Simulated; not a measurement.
Structure from Materials Project entry mp-8188 (possibly hypothetical), not relaxed further.

KScO$_{2}$: DFT, LDA, all-electron LAPW, scalar-relativistic.

```yaml
crystal:
  lattice:
    - [1.6106128469, 0.9298877607, 6.107812312]
    - [-1.6106128469, 0.9298877607, 6.107812312]
    - [0.0, -1.8597755214, 6.107812312]
  atoms:
    - { symbol: K, position: [0.0, 0.0, 0.0] }
    - { symbol: Sc, position: [0.5, 0.5, 0.5] }
    - { symbol: O, position: [0.77382971, 0.77382971, 0.77382971] }
    - { symbol: O, position: [0.22617029, 0.22617029, 0.22617029] }
kpoints:
  mp_grid: { grid: [11, 11, 11] }
  band_path:
    path:
      - [0.0, 0.0, 0.0]
      - [0.5, 0.5, 0.5]
      - [0.8178808445, 0.1821191555, 0.5]
      - [0.5, -0.1821191555, 0.1821191555]
      - [0.5, 0.0, 0.0]
      - [0.0, 0.0, 0.0]
      - [0.3410595777, -0.3410595777, 0.0]
      - [0.6589404223, 0.0, 0.3410595777]
      - [0.5, 0.0, 0.5]
    npoints: 8
scf:
  occupations: { method: fermi_dirac, width: 0.02 }
hamiltonian:
  xc: lda
  pseudopotentials: { kind: all_electron, lapw: { basis_error: 0.0005 } }
output:
  forces: true
  stress: true
  eigenvalues: true
  fatbands: true
  populations: true
  dos: { projected: true, de: 0.2, e_range: [-14, 8] }
```

Output:

```
K: projections on atomic orbitals take those of the free atom 1s2 2s2 2p6 3s2 3p6 4s1, of charge +0.00 (hamiltonian.pseudopotentials.projection_atoms)
Sc: projections on atomic orbitals take those of the free atom 1s2 2s2 2p6 3s2 3p6 3d1 4s2, of charge +0.00 (hamiltonian.pseudopotentials.projection_atoms)
O: projections on atomic orbitals take those of the free atom 1s2 2s2 2p4, of charge +0.00 (hamiltonian.pseudopotentials.projection_atoms)
LAPW: plane waves up to 9.675 Å⁻¹, error target 5.0e-4 eV per atom; small_component_spin mean_spin; O in spheres of 1.009 Å, 8 of its electrons in bands, Dirac shells []; K in spheres of 1.147 Å, 17 of its electrons in bands, Dirac shells []; Sc in spheres of 1.147 Å, 19 of its electrons in bands, Dirac shells []
Engine: dft
Pseudopotentials: kind: all_electron
Pseudopotential: K, LAPW, valence charge 17, Koelling and Harmon's equation, gaussian nucleus
Pseudopotential: Sc, LAPW, valence charge 19, Koelling and Harmon's equation, gaussian nucleus
Pseudopotential: O, LAPW, valence charge 8, Koelling and Harmon's equation, gaussian nucleus
Functional definition: SPW92
  exchange = slater_x
  correlation = pw_c
Crystal: 4 atoms, lattice volume = 54.886 Å³
Basis set: ecut = 356.616356287834 eV, 811 PW (Γ), FFT grids on a1−a3, a2−a3, a3, exchange–correlation at level 2
Bands: 32, of which v1, the nominal top of the filled ones, is band 26 counted from 1 (25 counted from 0)
Symmetry: 12 space group operations
Space group: R-3m (ITA 166), of the structure as read, at distance tolerance 3.8e-5 Å
k-points: 146 of 1331
Non-local potential: K, projectors of the file, none
Non-local potential: Sc, projectors of the file, none
Non-local potential: O, projectors of the file, none
Initial density: superposition of atomic densities (chi_scale 0.1, normalization cell, long waves kept (reshape's long-wave potential 0.33 eV rms))
Initial wavefunctions: plane waves of lowest kinetic energy (no species holds an atomic orbital)
Functional: x = slater, c = lda
iter 1 solved again at ethr=1.52e-2 eV; its pass at ethr=1.00e-1 eV (dr2=7.91e0 eV) is discarded
SCF iter   1: F=—  HF=-41175.652000 eV  |F-HF|=—  |Δ(HF+E_count)|=         —  Δρ=1.03e-1  dr2=7.90e0  ethr=1.52e-2  ⟨swp⟩=2.0  Hψ=29859  notcnv=0
preconditioner: auto → Resta (q_TF=auto, 2.704 Å⁻¹)  ε∞=3.1  [insulator: Δε(μ)=7.001 eV  Ē_g=19.172 eV  σ=0.020 eV  W_gap=1.00  n_scr=22 (ndim 8)  ℏωp=27.5 eV  f_vac=0.000  D(μ)=0.00/eV (n_scr^D=0)  ε∞_Penn≈3.1]
SCF iter   2: F=—  HF=-41172.361066 eV  |F-HF|=—  |Δ(HF+E_count)|=    3.29e0  Δρ=3.40e-2  dr2=1.02e0  ethr=1.52e-2  ⟨swp⟩=3.0  Hψ=14750  notcnv=0
SCF iter   3: F=—  HF=-41171.379858 eV  |F-HF|=—  |Δ(HF+E_count)|=   9.81e-1  Δρ=2.88e-2  dr2=7.80e-1  ethr=1.96e-3  ⟨swp⟩=3.0  Hψ=16422  notcnv=0
SCF iter   4: F=—  HF=-41171.193520 eV  |F-HF|=—  |Δ(HF+E_count)|=         —  Δρ=9.61e-3  dr2=8.56e-2  ethr=1.50e-3  ⟨swp⟩=3.0  Hψ=14645  notcnv=0
the basis was enlarged: its passes take 328.1 KiB over the memory plan, 1 of 1 planned eigensolver slots
SCF iter   5: F=—  HF=-41171.150685 eV  |F-HF|=—  |Δ(HF+E_count)|=   4.28e-2  Δρ=7.07e-3  dr2=3.16e-2  ethr=1.65e-4  ⟨swp⟩=3.0  Hψ=15651  notcnv=0
iter 6 solved again at ethr=2.72e-6 eV; its pass at ethr=6.08e-5 eV (dr2=1.42e-3 eV) is discarded
SCF iter   6: F=—  HF=-41171.132468 eV  |F-HF|=—  |Δ(HF+E_count)|=   1.82e-2  Δρ=1.20e-3  dr2=1.42e-3  ethr=2.72e-6  ⟨swp⟩=2.0  Hψ=24674  notcnv=0
SCF iter   7: F=—  HF=-41171.132057 eV  |F-HF|=—  |Δ(HF+E_count)|=   4.11e-4  Δρ=3.51e-4  dr2=1.04e-4  ethr=2.72e-6  ⟨swp⟩=2.0  Hψ=14076  notcnv=0
SCF iter   8: F=—  HF=-41171.132016 eV  |F-HF|=—  |Δ(HF+E_count)|=   4.09e-5  Δρ=4.73e-5  dr2=1.63e-6  ethr=2.00e-7  ⟨swp⟩=2.4  Hψ=14089  notcnv=0
SCF iter   9: F=-41171.132015 eV  HF=-41171.132015 eV  |F-HF|=8.25e-9  |Δ(HF+E_count)|=   3.29e-7  Δρ=6.19e-6  dr2=2.68e-8  ethr=3.13e-9  ⟨swp⟩=3.0  Hψ=14494  notcnv=0
SCF 1 converged in 9 iterations: F = -41171.132015 eV  dr2 = 2.68e-8
NSCF: frozen V_eff on 65 k-points
SCF converged after 9 iterations
Free energy (F): -41171.132015 eV
Harris-Foulkes:  -41171.132015 eV  (|F-HF|=8.25e-9)
Internal energy: -41171.132015 eV  (E = F + TS)
E sigma→0 (E₀):  -41171.132015 eV
Fermi energy:    9.511457 eV
--- Per-component energies (eV) ---
  E_band       = -7581.055095
  E_kinetic    = 41419.667270
  E_xc         = -2326.530146
  E_electrostatic = -80264.269139  (all electrons and nuclei)
  E_smearing   = -0.000000  (= −TS)
  E_closure    = 0.000000  (closes the sum)
  E_atoms      = -41141.680300  (free atoms, spherical and without spin; not in F)
  Σ components = -41171.132015   (vs F -41171.132015, Δ=0.00e0)
  Basis errors (estimates in eV, not in F): energy 1.5e-4 per atom: plane waves 1.3e-4 (7.5e-5 summed), levels above the bands 9.0e-128, relativity 6.6e-9, radial functions 1.8e-5, core shells 9.4e-12; eigenvalues (radial functions only) 7.1e-6; not estimated: angular momenta, meshes, grids; target (lapw.basis_error) 5.0e-4; muffin-tin radii O 1.009 Å, K 1.147 Å, Sc 1.147 Å
--- Forces (eV/Å), atoms counted from 1 ---
  atom   1  K      0.00000000     0.00000000     0.00000000
  atom   2  Sc     0.00000000     0.00000000    -0.00000000
  atom   3  O      0.00000000    -0.00000000     0.26375496
  atom   4  O      0.00000000     0.00000000    -0.26375496
  max |Σ_I F_I| component: 7.89e-31 eV/Å
--- Stress (GPa, compression-positive) ---
       -6.918754       0.000000       0.000000
        0.000000      -6.918754      -0.000000
        0.000000      -0.000000      -7.002003
  P = ⅓ Tr σ = -6.9465 GPa (-69.465 kbar)
--- Band table (eV; the first three rows and the last of 146) ---
  k-point 0: bands = ["-491.6908", "-491.6908", "-457.0311", "-372.0549", "-372.0349", "-372.0349", "-337.1817", "-264.9490", "-264.9490", "-264.9130", "-38.8033", "-20.5389", "-17.8864", "-17.4942", "-17.4942", "-8.0879", "-7.3481", "-3.7297", "-3.5471", "-3.5471", "4.7454", "5.7858", "5.7858", "7.5045", "7.7431", "7.7431", "12.2004", "12.6023", "12.6023", "12.9994", "15.0845", "15.2678"]
  k-point 1: bands = ["-491.6908", "-491.6908", "-457.0311", "-372.0549", "-372.0349", "-372.0349", "-337.1817", "-264.9490", "-264.9490", "-264.9130", "-38.7985", "-20.5184", "-17.8739", "-17.5424", "-17.5025", "-8.0201", "-7.3544", "-3.7480", "-3.6658", "-3.5737", "4.8741", "5.7361", "5.8339", "7.4039", "7.5281", "7.6495", "12.4987", "12.5672", "12.7349", "13.0874", "15.0088", "15.2774"]
  k-point 2: bands = ["-491.6908", "-491.6908", "-457.0311", "-372.0549", "-372.0349", "-372.0349", "-337.1817", "-264.9490", "-264.9490", "-264.9130", "-38.7854", "-20.4627", "-17.8412", "-17.6680", "-17.5246", "-7.8416", "-7.3778", "-3.9730", "-3.7791", "-3.6441", "5.1683", "5.6288", "5.9576", "6.6932", "7.4269", "7.5571", "12.4080", "13.0572", "13.1680", "13.2582", "14.7646", "15.3597"]
  k-point 145: bands = ["-491.6908", "-491.6908", "-457.0311", "-372.0549", "-372.0349", "-372.0349", "-337.1817", "-264.9490", "-264.9490", "-264.9130", "-38.7985", "-20.5215", "-17.8668", "-17.5427", "-17.5025", "-8.2210", "-7.0921", "-3.8387", "-3.6606", "-3.5740", "5.2889", "5.6032", "5.8690", "7.0055", "7.4309", "7.5859", "12.4615", "12.7659", "13.0532", "13.1277", "14.9339", "15.4814"]
--- Löwdin populations: 4 sites ---
  site symbol       q [e]
     0      K     18.1868
     1     Sc     19.8992
     2      O      8.8691
     3      O      8.8691
  spilling = 0.003139 (of n_electrons = 56.000000)
```

populations.tsv:

```
# site	symbol	l	j	q
# orbitals = lowdin
# n_electrons = 56.000000
# spilling = 0.003139
# projection_atom_K: 1s2 2s2 2p6 3s2 3p6 4s1
# projection_atom_Sc: 1s2 2s2 2p6 3s2 3p6 3d1 4s2
# projection_atom_O: 1s2 2s2 2p4
0	K	0_1S	-	1.999955
0	K	0_2S	-	1.997430
0	K	0_3S	-	1.930022
0	K	0_4S	-	0.294418
0	K	1_2P	-	5.999928
0	K	1_3P	-	5.965043
1	Sc	0_1S	-	1.999970
1	Sc	0_2S	-	1.998367
1	Sc	0_3S	-	1.957907
1	Sc	0_4S	-	0.402836
1	Sc	1_2P	-	5.999952
1	Sc	1_3P	-	5.990220
1	Sc	2_3D	-	1.549919
2	O	0_1S	-	1.998396
2	O	0_2S	-	1.769919
2	O	1_2P	-	5.100803
3	O	0_1S	-	1.998396
3	O	0_2S	-	1.769919
3	O	1_2P	-	5.100803
```

Time and hardware: the run behind this (4 atoms in its input) took 1.8 min (wall time) on one thread (processor not recorded). The program was a development build.
